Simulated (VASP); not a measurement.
# CsBr (Pm-3m) in VASP: notebook, part 4 of 8

VASP 6.6.1. The steps go on from the part before.

**31. Equation of state, PBE, 39.25 Å³/atom**

The input, INCAR:

```
SYSTEM = CsBr
  ADDGRID = .FALSE.
  ALGO = Normal
  EDIFF = 1E-6
  ENCUT = 200
  GGA = PE
  ISIF = 2
  ISMEAR = 0
  LASPH = .TRUE.
  LCHARG = .FALSE.
  LREAL = .FALSE.
  LWAVE = .FALSE.
  NELM = 100
  PREC = Accurate
  SIGMA = 0.05
```

The input, KPOINTS:

```
k-points
0
G
  5 5 5
  0 0 0
```

The input, POSCAR:

```
CsBr
1.0
    4.2819260788      0.0000000000      0.0000000000
    0.0000000000      4.2819260788      0.0000000000
    0.0000000000      0.0000000000      4.2819260788
Cs Br
1 1
Direct
    0.0000000000      0.0000000000      0.0000000000
    0.5000000000      0.5000000000      0.5000000000
```

Launch:

```
cat potpaw_PBE.64/Cs_sv/POTCAR potpaw_PBE.64/Br/POTCAR > POTCAR
mpirun -np 1 vasp_std > vasp.out
```

It took 4.7 s on 1 thread of AMD EPYC 7R43 (Zen 3), shared host; peak memory 0.08 GiB.

The run converged, but a check on its numbers failed (symmetry, net force, bounds or a known fault of this set-up), so they aren't taken as properties of the crystal.

Caveat: the cutoff lies under the usual one of these potentials, so the numbers hold a large basis-set error; spin-orbit coupling is left out, which moves the levels of the heavy elements.

**32. Equation of state, PBE, 41.68 Å³/atom**

INCAR is that of step 31.

KPOINTS is that of step 31.

The input, POSCAR:

```
CsBr
1.0
    4.3684529483      0.0000000000      0.0000000000
    0.0000000000      4.3684529483      0.0000000000
    0.0000000000      0.0000000000      4.3684529483
Cs Br
1 1
Direct
    0.0000000000      0.0000000000      0.0000000000
    0.5000000000      0.5000000000      0.5000000000
```

Launch:

```
cat potpaw_PBE.64/Cs_sv/POTCAR potpaw_PBE.64/Br/POTCAR > POTCAR
mpirun -np 1 vasp_std > vasp.out
```

Run time: 5.2 s. Hardware: 1 thread of AMD EPYC 7R43 (Zen 3), shared host; peak memory 0.08 GiB.

The run converged, but a check on its numbers failed (symmetry, net force, bounds or a known fault of this set-up), so they aren't taken as properties of the crystal.

Caveat: the cutoff lies under the usual one of these potentials, so the numbers hold a large basis-set error; spin-orbit coupling is left out, which moves the levels of the heavy elements.

**33. Equation of state, PBE, 39.25 Å³/atom**

INCAR: that of step 32 with these lines changed.

```diff
@@ -4,3 +4,3 @@
   EDIFF = 1E-6
-  ENCUT = 200
+  ENCUT = 600
   GGA = PE
```

The input, KPOINTS:

```
k-points
0
G
  3 3 3
  0 0 0
```

The input, POSCAR:

```
CsBr
1.0
    4.2819260788      0.0000000000      0.0000000000
    0.0000000000      4.2819260788      0.0000000000
    0.0000000000      0.0000000000      4.2819260788
Cs Br
1 1
Direct
    0.0000000000      0.0000000000      0.0000000000
    0.5000000000      0.5000000000      0.5000000000
```

Potentials or basis: VASP PAW PBE potentials, release 64 (Cs_sv, Br).

Launch:

```
cat potpaw_PBE.64/Cs_sv/POTCAR potpaw_PBE.64/Br/POTCAR > POTCAR
mpirun -np 1 vasp_std > vasp.out
```

It took 10 s on 1 thread of AMD EPYC 7R43 (Zen 3), shared host; peak memory 0.16 GiB.

These settings aren't checked as converged: the numbers below hold their error.

Results:

| Quantity | Value |
| --- | --- |
| Free energy | -5.9923 eV |
| Pressure | 1.2 GPa |
| Band gap on the k mesh | 4.52 eV, direct |

Caveat: the k mesh is coarse (spacing up to 0.49 Å⁻¹), so the values aren't converged; spin-orbit coupling is left out, which moves the levels of the heavy elements.

**34. Equation of state, PBE, 41.68 Å³/atom**

INCAR is that of step 33.

KPOINTS is that of step 33.

The input, POSCAR:

```
CsBr
1.0
    4.3684529483      0.0000000000      0.0000000000
    0.0000000000      4.3684529483      0.0000000000
    0.0000000000      0.0000000000      4.3684529483
Cs Br
1 1
Direct
    0.0000000000      0.0000000000      0.0000000000
    0.5000000000      0.5000000000      0.5000000000
```

Launch:

```
cat potpaw_PBE.64/Cs_sv/POTCAR potpaw_PBE.64/Br/POTCAR > POTCAR
mpirun -np 1 vasp_std > vasp.out
```

It took 13 s on 1 thread of AMD EPYC 7R43 (Zen 3), shared host; peak memory 0.16 GiB.

These settings aren't checked as converged: the numbers below hold their error.

What came out:

* Free energy: -6.0143 eV
* Pressure: 0.3 GPa
* Band gap on the k mesh: 4.31 eV, direct

Caveat: the k mesh is coarse (spacing up to 0.48 Å⁻¹), so the values aren't converged; spin-orbit coupling is left out, which moves the levels of the heavy elements.

**35. Equation of state, PBE, 39.25 Å³/atom**

INCAR: that of step 34 with these lines changed.

```diff
@@ -4,3 +4,3 @@
   EDIFF = 1E-6
-  ENCUT = 600
+  ENCUT = 350
   GGA = PE
```

The input, KPOINTS:

```
k-points
0
G
  4 4 4
  0 0 0
```

The input, POSCAR:

```
CsBr
1.0
    4.2819260788      0.0000000000      0.0000000000
    0.0000000000      4.2819260788      0.0000000000
    0.0000000000      0.0000000000      4.2819260788
Cs Br
1 1
Direct
    0.0000000000      0.0000000000      0.0000000000
    0.5000000000      0.5000000000      0.5000000000
```

Launch:

```
cat potpaw_PBE.64/Cs_sv/POTCAR potpaw_PBE.64/Br/POTCAR > POTCAR
mpirun -np 1 vasp_std > vasp.out
```

Run time: 12 s. Hardware: 1 thread of AMD EPYC 7R43 (Zen 3), shared host; peak memory 0.11 GiB.

These settings aren't checked as converged: the numbers below hold their error.

Results:

* Free energy: -6.0014 eV
* Pressure: 1.1 GPa
* Band gap on the k mesh: 4.53 eV, direct

Caveat: spin-orbit coupling is left out, which moves the levels of the heavy elements.

**36. Equation of state, PBE, 41.68 Å³/atom**

INCAR is that of step 35.

KPOINTS is that of step 35.

The input, POSCAR:

```
CsBr
1.0
    4.3684529483      0.0000000000      0.0000000000
    0.0000000000      4.3684529483      0.0000000000
    0.0000000000      0.0000000000      4.3684529483
Cs Br
1 1
Direct
    0.0000000000      0.0000000000      0.0000000000
    0.5000000000      0.5000000000      0.5000000000
```

Potentials or basis: VASP PAW PBE potentials, release 64 (Cs_sv, Br).

Launch:

```
cat potpaw_PBE.64/Cs_sv/POTCAR potpaw_PBE.64/Br/POTCAR > POTCAR
mpirun -np 1 vasp_std > vasp.out
```

It took 8.5 s on 1 thread of AMD EPYC 7R43 (Zen 3), shared host; peak memory 0.11 GiB.

These settings aren't checked as converged: the numbers below hold their error.

What came out:

| Property | Result |
| --- | --- |
| Free energy | -6.0220 eV |
| Pressure | 0.2 GPa |
| Band gap on the k mesh | 4.29 eV, indirect (least direct gap 4.31 eV) |

Caveat: spin-orbit coupling is left out, which moves the levels of the heavy elements.

**37. Equation of state, PBE, 39.25 Å³/atom**

INCAR: that of step 36 with these lines changed.

```diff
@@ -4,3 +4,3 @@
   EDIFF = 1E-6
-  ENCUT = 350
+  ENCUT = 400
   GGA = PE
```

KPOINTS is that of step 36.

The input, POSCAR:

```
CsBr
1.0
    4.2819260788      0.0000000000      0.0000000000
    0.0000000000      4.2819260788      0.0000000000
    0.0000000000      0.0000000000      4.2819260788
Cs Br
1 1
Direct
    0.0000000000      0.0000000000      0.0000000000
    0.5000000000      0.5000000000      0.5000000000
```

Launch:

```
cat potpaw_PBE.64/Cs_sv/POTCAR potpaw_PBE.64/Br/POTCAR > POTCAR
mpirun -np 1 vasp_std > vasp.out
```

Run time: 12 s. Hardware: 1 thread of AMD EPYC 7R43 (Zen 3), shared host; peak memory 0.12 GiB.

These settings aren't checked as converged: the numbers below hold their error.

What came out:

```yaml
Free_energy: -6.0014 eV
Pressure: 1.1 GPa
Band_gap_on_the_k_mesh: 4.53 eV, direct
```

Caveat: spin-orbit coupling is left out, which moves the levels of the heavy elements.

**38. Equation of state, PBE, 41.68 Å³/atom**

INCAR is that of step 37.

KPOINTS is that of step 37.

The input, POSCAR:

```
CsBr
1.0
    4.3684529483      0.0000000000      0.0000000000
    0.0000000000      4.3684529483      0.0000000000
    0.0000000000      0.0000000000      4.3684529483
Cs Br
1 1
Direct
    0.0000000000      0.0000000000      0.0000000000
    0.5000000000      0.5000000000      0.5000000000
```

Launch:

```
cat potpaw_PBE.64/Cs_sv/POTCAR potpaw_PBE.64/Br/POTCAR > POTCAR
mpirun -np 1 vasp_std > vasp.out
```

It took 13 s on 1 thread of AMD EPYC 7R43 (Zen 3), shared host; peak memory 0.12 GiB.

The run converged, but some of its settings lie outside the range that counts as converged, so its numbers aren't taken as properties of the crystal.

Results:

| Item | Value |
| --- | --- |
| Free energy | -6.0220 eV |
| Pressure | 0.2 GPa |
| Band gap on the k mesh | 4.29 eV, indirect (least direct gap 4.31 eV) |

Caveat: spin-orbit coupling is left out, which moves the levels of the heavy elements.

**39. Equation of state, PBE, 39.25 Å³/atom**

INCAR: that of step 38 with these lines changed.

```diff
@@ -14,2 +14,2 @@
   PREC = Accurate
-  SIGMA = 0.05
+  SIGMA = 0.5
```

KPOINTS is that of step 38.

The input, POSCAR:

```
CsBr
1.0
    4.2819260788      0.0000000000      0.0000000000
    0.0000000000      4.2819260788      0.0000000000
    0.0000000000      0.0000000000      4.2819260788
Cs Br
1 1
Direct
    0.0000000000      0.0000000000      0.0000000000
    0.5000000000      0.5000000000      0.5000000000
```

Potentials or basis: VASP PAW PBE potentials, release 64 (Cs_sv, Br).

Launch:

```
cat potpaw_PBE.64/Cs_sv/POTCAR potpaw_PBE.64/Br/POTCAR > POTCAR
mpirun -np 1 vasp_std > vasp.out
```

Wall time 14 s (1 thread of AMD EPYC 7R43 (Zen 3), shared host); peak memory 0.12 GiB.

The run converged, but some of its settings lie outside the range that counts as converged, so its numbers aren't taken as properties of the crystal.

Results:

```yaml
Free_energy: -6.0014 eV
Pressure: 1.1 GPa
Band_gap_on_the_k_mesh: 4.53 eV, direct
```

Caveat: spin-orbit coupling is left out, which moves the levels of the heavy elements.

**40. Equation of state, PBE, 41.68 Å³/atom**

INCAR is that of step 39.

KPOINTS is that of step 39.

The input, POSCAR:

```
CsBr
1.0
    4.3684529483      0.0000000000      0.0000000000
    0.0000000000      4.3684529483      0.0000000000
    0.0000000000      0.0000000000      4.3684529483
Cs Br
1 1
Direct
    0.0000000000      0.0000000000      0.0000000000
    0.5000000000      0.5000000000      0.5000000000
```

Launch:

```
cat potpaw_PBE.64/Cs_sv/POTCAR potpaw_PBE.64/Br/POTCAR > POTCAR
mpirun -np 1 vasp_std > vasp.out
```

It took 8.8 s on 1 thread of AMD EPYC 7R43 (Zen 3), shared host; peak memory 0.11 GiB.

The run converged, but some of its settings lie outside the range that counts as converged, so its numbers aren't taken as properties of the crystal.

What came out:

* Free energy: -6.0220 eV
* Pressure: 0.2 GPa
* Band gap on the k mesh: 4.29 eV, indirect (least direct gap 4.31 eV)

Caveat: spin-orbit coupling is left out, which moves the levels of the heavy elements.

**41. Equation of state, PBE, 39.25 Å³/atom**

INCAR: that of step 40 with these lines changed.

```diff
@@ -14,2 +14,2 @@
   PREC = Accurate
-  SIGMA = 0.5
+  SIGMA = 0.2
```

KPOINTS is that of step 40.

The input, POSCAR:

```
CsBr
1.0
    4.2819260788      0.0000000000      0.0000000000
    0.0000000000      4.2819260788      0.0000000000
    0.0000000000      0.0000000000      4.2819260788
Cs Br
1 1
Direct
    0.0000000000      0.0000000000      0.0000000000
    0.5000000000      0.5000000000      0.5000000000
```

Launch:

```
cat potpaw_PBE.64/Cs_sv/POTCAR potpaw_PBE.64/Br/POTCAR > POTCAR
mpirun -np 1 vasp_std > vasp.out
```

Run time: 9.1 s. Hardware: 1 thread of AMD EPYC 7R43 (Zen 3), shared host; peak memory 0.12 GiB.

The run converged, but some of its settings lie outside the range that counts as converged, so its numbers aren't taken as properties of the crystal.

Results:

- Free energy: -6.0014 eV
- Pressure: 1.1 GPa
- Band gap on the k mesh: 4.53 eV, direct

Caveat: spin-orbit coupling is left out, which moves the levels of the heavy elements.

**42. Equation of state, PBE, 41.68 Å³/atom**

INCAR is that of step 41.

KPOINTS is that of step 41.

The input, POSCAR:

```
CsBr
1.0
    4.3684529483      0.0000000000      0.0000000000
    0.0000000000      4.3684529483      0.0000000000
    0.0000000000      0.0000000000      4.3684529483
Cs Br
1 1
Direct
    0.0000000000      0.0000000000      0.0000000000
    0.5000000000      0.5000000000      0.5000000000
```

Potentials or basis: VASP PAW PBE potentials, release 64 (Cs_sv, Br).

Launch:

```
cat potpaw_PBE.64/Cs_sv/POTCAR potpaw_PBE.64/Br/POTCAR > POTCAR
mpirun -np 1 vasp_std > vasp.out
```

Wall time 9.3 s (1 thread of AMD EPYC 7R43 (Zen 3), shared host); peak memory 0.12 GiB.

These settings aren't checked as converged: the numbers below hold their error.

Results:

```
Free energy            : -6.0220 eV
Pressure               : 0.2 GPa
Band gap on the k mesh : 4.29 eV, indirect (least direct gap 4.31 eV)
```

Caveat: spin-orbit coupling is left out, which moves the levels of the heavy elements.

**43. Equation of state, PBE, 39.25 Å³/atom**

INCAR: that of step 42 with these lines changed.

```diff
@@ -14,2 +14,2 @@
   PREC = Accurate
-  SIGMA = 0.2
+  SIGMA = 0.1
```

KPOINTS is that of step 42.

The input, POSCAR:

```
CsBr
1.0
    4.2819260788      0.0000000000      0.0000000000
    0.0000000000      4.2819260788      0.0000000000
    0.0000000000      0.0000000000      4.2819260788
Cs Br
1 1
Direct
    0.0000000000      0.0000000000      0.0000000000
    0.5000000000      0.5000000000      0.5000000000
```

Launch:

```
cat potpaw_PBE.64/Cs_sv/POTCAR potpaw_PBE.64/Br/POTCAR > POTCAR
mpirun -np 1 vasp_std > vasp.out
```

Wall time 8.3 s (1 thread of AMD EPYC 7R43 (Zen 3), shared host); peak memory 0.11 GiB.

These settings aren't checked as converged: the numbers below hold their error.

What came out:

```yaml
Free_energy: -6.0014 eV
Pressure: 1.1 GPa
Band_gap_on_the_k_mesh: 4.53 eV, direct
```

Caveat: spin-orbit coupling is left out, which moves the levels of the heavy elements.

**44. Equation of state, PBE, 41.68 Å³/atom**

INCAR is that of step 43.

KPOINTS is that of step 43.

The input, POSCAR:

```
CsBr
1.0
    4.3684529483      0.0000000000      0.0000000000
    0.0000000000      4.3684529483      0.0000000000
    0.0000000000      0.0000000000      4.3684529483
Cs Br
1 1
Direct
    0.0000000000      0.0000000000      0.0000000000
    0.5000000000      0.5000000000      0.5000000000
```

Launch:

```
cat potpaw_PBE.64/Cs_sv/POTCAR potpaw_PBE.64/Br/POTCAR > POTCAR
mpirun -np 1 vasp_std > vasp.out
```

Wall time 7.9 s (1 thread of AMD EPYC 7R43 (Zen 3), shared host); peak memory 0.12 GiB.

The run converged, but some of its settings lie outside the range that counts as converged, so its numbers aren't taken as properties of the crystal.

Results:

| Property | Result |
| --- | --- |
| Free energy | -6.0220 eV |
| Pressure | 0.2 GPa |
| Band gap on the k mesh | 4.29 eV, indirect (least direct gap 4.31 eV) |

Caveat: spin-orbit coupling is left out, which moves the levels of the heavy elements.

**45. Equation of state, PBE, 39.25 Å³/atom**

INCAR: that of step 44 with these lines changed.

```diff
@@ -14,2 +14,2 @@
   PREC = Accurate
-  SIGMA = 0.1
+  SIGMA = 0.01
```

KPOINTS is that of step 44.

The input, POSCAR:

```
CsBr
1.0
    4.2819260788      0.0000000000      0.0000000000
    0.0000000000      4.2819260788      0.0000000000
    0.0000000000      0.0000000000      4.2819260788
Cs Br
1 1
Direct
    0.0000000000      0.0000000000      0.0000000000
    0.5000000000      0.5000000000      0.5000000000
```

Potentials or basis: VASP PAW PBE potentials, release 64 (Cs_sv, Br).

Launch:

```
cat potpaw_PBE.64/Cs_sv/POTCAR potpaw_PBE.64/Br/POTCAR > POTCAR
mpirun -np 1 vasp_std > vasp.out
```

Wall time 10 s (1 thread of AMD EPYC 7R43 (Zen 3), shared host); peak memory 0.11 GiB.

These settings aren't checked as converged: the numbers below hold their error.

Results:

| Quantity | Value |
| --- | --- |
| Free energy | -6.0014 eV |
| Pressure | 1.1 GPa |
| Band gap on the k mesh | 4.53 eV, direct |

Caveat: spin-orbit coupling is left out, which moves the levels of the heavy elements.

**46. Equation of state, PBE, 41.68 Å³/atom**

INCAR is that of step 45.

KPOINTS is that of step 45.

The input, POSCAR:

```
CsBr
1.0
    4.3684529483      0.0000000000      0.0000000000
    0.0000000000      4.3684529483      0.0000000000
    0.0000000000      0.0000000000      4.3684529483
Cs Br
1 1
Direct
    0.0000000000      0.0000000000      0.0000000000
    0.5000000000      0.5000000000      0.5000000000
```

Launch:

```
cat potpaw_PBE.64/Cs_sv/POTCAR potpaw_PBE.64/Br/POTCAR > POTCAR
mpirun -np 1 vasp_std > vasp.out
```

Wall time 8.9 s (1 thread of AMD EPYC 7R43 (Zen 3), shared host); peak memory 0.11 GiB.

The run converged, but some of its settings lie outside the range that counts as converged, so its numbers aren't taken as properties of the crystal.

What came out:

```yaml
Free_energy: -6.0220 eV
Pressure: 0.2 GPa
Band_gap_on_the_k_mesh: 4.29 eV, indirect (least direct gap 4.31 eV)
```

Caveat: spin-orbit coupling is left out, which moves the levels of the heavy elements.

**47. Equation of state, PBE, 39.25 Å³/atom**

INCAR: that of step 46 with these lines changed.

```diff
@@ -13,3 +13,3 @@
   NELM = 100
-  PREC = Accurate
-  SIGMA = 0.01
+  PREC = Low
+  SIGMA = 0.05
```

KPOINTS is that of step 46.

The input, POSCAR:

```
CsBr
1.0
    4.2819260788      0.0000000000      0.0000000000
    0.0000000000      4.2819260788      0.0000000000
    0.0000000000      0.0000000000      4.2819260788
Cs Br
1 1
Direct
    0.0000000000      0.0000000000      0.0000000000
    0.5000000000      0.5000000000      0.5000000000
```

Launch:

```
cat potpaw_PBE.64/Cs_sv/POTCAR potpaw_PBE.64/Br/POTCAR > POTCAR
mpirun -np 1 vasp_std > vasp.out
```

Wall time 6.1 s (1 thread of AMD EPYC 7R43 (Zen 3), shared host); peak memory 0.08 GiB.

These settings aren't checked as converged: the numbers below hold their error.

Results:

```
Free energy            : -6.0009 eV
Pressure               : 1.1 GPa
Band gap on the k mesh : 4.53 eV, direct
```

Caveat: spin-orbit coupling is left out, which moves the levels of the heavy elements.

**48. Equation of state, PBE, 41.68 Å³/atom**

INCAR is that of step 47.

KPOINTS is that of step 47.

The input, POSCAR:

```
CsBr
1.0
    4.3684529483      0.0000000000      0.0000000000
    0.0000000000      4.3684529483      0.0000000000
    0.0000000000      0.0000000000      4.3684529483
Cs Br
1 1
Direct
    0.0000000000      0.0000000000      0.0000000000
    0.5000000000      0.5000000000      0.5000000000
```

Potentials or basis: VASP PAW PBE potentials, release 64 (Cs_sv, Br).

Launch:

```
cat potpaw_PBE.64/Cs_sv/POTCAR potpaw_PBE.64/Br/POTCAR > POTCAR
mpirun -np 1 vasp_std > vasp.out
```

Wall time 6.1 s (1 thread of AMD EPYC 7R43 (Zen 3), shared host); peak memory 0.08 GiB.

The run converged, but some of its settings lie outside the range that counts as converged, so its numbers aren't taken as properties of the crystal.

Results:

```
Free energy            : -6.0216 eV
Pressure               : 0.2 GPa
Band gap on the k mesh : 4.29 eV, indirect (least direct gap 4.31 eV)
```

Caveat: spin-orbit coupling is left out, which moves the levels of the heavy elements.

**49. Equation of state, PBE, 39.25 Å³/atom**

INCAR: that of step 48 with these lines changed.

```diff
@@ -13,3 +13,3 @@
   NELM = 100
-  PREC = Low
+  PREC = Normal
   SIGMA = 0.05
```

KPOINTS is that of step 48.

The input, POSCAR:

```
CsBr
1.0
    4.2819260788      0.0000000000      0.0000000000
    0.0000000000      4.2819260788      0.0000000000
    0.0000000000      0.0000000000      4.2819260788
Cs Br
1 1
Direct
    0.0000000000      0.0000000000      0.0000000000
    0.5000000000      0.5000000000      0.5000000000
```

Launch:

```
cat potpaw_PBE.64/Cs_sv/POTCAR potpaw_PBE.64/Br/POTCAR > POTCAR
mpirun -np 1 vasp_std > vasp.out
```

Run time: 6.5 s. Hardware: 1 thread of AMD EPYC 7R43 (Zen 3), shared host; peak memory 0.1 GiB.

These settings aren't checked as converged: the numbers below hold their error.

Results:

```yaml
Free_energy: -6.0014 eV
Pressure: 1.1 GPa
Band_gap_on_the_k_mesh: 4.53 eV, direct
```

Caveat: spin-orbit coupling is left out, which moves the levels of the heavy elements.

**50. Equation of state, PBE, 41.68 Å³/atom**

INCAR is that of step 49.

KPOINTS is that of step 49.

The input, POSCAR:

```
CsBr
1.0
    4.3684529483      0.0000000000      0.0000000000
    0.0000000000      4.3684529483      0.0000000000
    0.0000000000      0.0000000000      4.3684529483
Cs Br
1 1
Direct
    0.0000000000      0.0000000000      0.0000000000
    0.5000000000      0.5000000000      0.5000000000
```

Launch:

```
cat potpaw_PBE.64/Cs_sv/POTCAR potpaw_PBE.64/Br/POTCAR > POTCAR
mpirun -np 1 vasp_std > vasp.out
```

Run time: 6.4 s. Hardware: 1 thread of AMD EPYC 7R43 (Zen 3), shared host; peak memory 0.1 GiB.

The run converged, but some of its settings lie outside the range that counts as converged, so its numbers aren't taken as properties of the crystal.

What came out:

```
Free energy            : -6.0220 eV
Pressure               : 0.2 GPa
Band gap on the k mesh : 4.29 eV, indirect (least direct gap 4.31 eV)
```

Caveat: spin-orbit coupling is left out, which moves the levels of the heavy elements.

(Continued in part 5 of 8.)
